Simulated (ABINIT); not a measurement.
BW:

```
W B
1.0
     1.58091   -4.24112    0.00000
     1.58091    4.24112    0.00000
     0.00000    0.00000    3.09513
W B
2 2
Direct
  0.14461 0.85539 0.25000
  0.85539 0.14461 0.75000
  0.43898 0.56102 0.25000
  0.56102 0.43898 0.75000
```

The cell comes from a database or a generator and needn't be the stable form of this composition.

| Item | Value |
| --- | --- |
| Program | ABINIT 10.8.3 (patched build) |
| Task | relaxation of cell and atoms |
| Functional | PBE |
| Potentials or basis | JTH PAW PBE v2.0 |
| Cutoff | 435 eV |
| k mesh | 7 × 7 × 7 |
| Occupations | fermi-dirac, width 0.05 eV |
| Spin | no spin polarisation |

At the start: pressure 4.5 GPa; volume 10.38 Å³/atom.

Question: How do energy, volume and symmetry change on relaxing?

Answer: Over 7 steps the energy falls by 2.1 meV/atom and the volume is 10.51 Å³/atom (+1.2 %); space group Cmcm (No. 63, to 0.05 Å).

The path:
```
step  energy change (eV)  largest force (eV/Å)  pressure (GPa)  volume (Å³)
   1              0.0000                0.1540            4.46        41.50
   2             -0.0077                0.0986           -0.46        42.07
   3             -0.0080                0.0812           -0.37        42.08
   4             -0.0082                0.0084           -0.08        42.03
   5             -0.0083                0.0016           -0.03        42.03
   6             -0.0084                0.0121            0.06        42.02
   7             -0.0084                0.0052            0.03        42.02
```

Final structure:
```xyz
4
Lattice="1.5913 -4.2597 0.0000 1.5913 4.2597 0.0000 0.0000 0.0000 3.0997" Properties=species:S:1:pos:R:3 pbc="T T T"
W     1.5913    3.0240    0.7749
W     1.5913   -3.0240    2.3248
B     1.5913    0.5172    0.7749
B     1.5913   -0.5172    2.3248
```

Cost: the PBE cell relaxation behind this (4 atoms in its input) needed 6.1 min of wall time on one thread of Arm Neoverse V2. Command: `abinit run.abi > log 2>&1`. The host was shared with other jobs, which can slow a run.
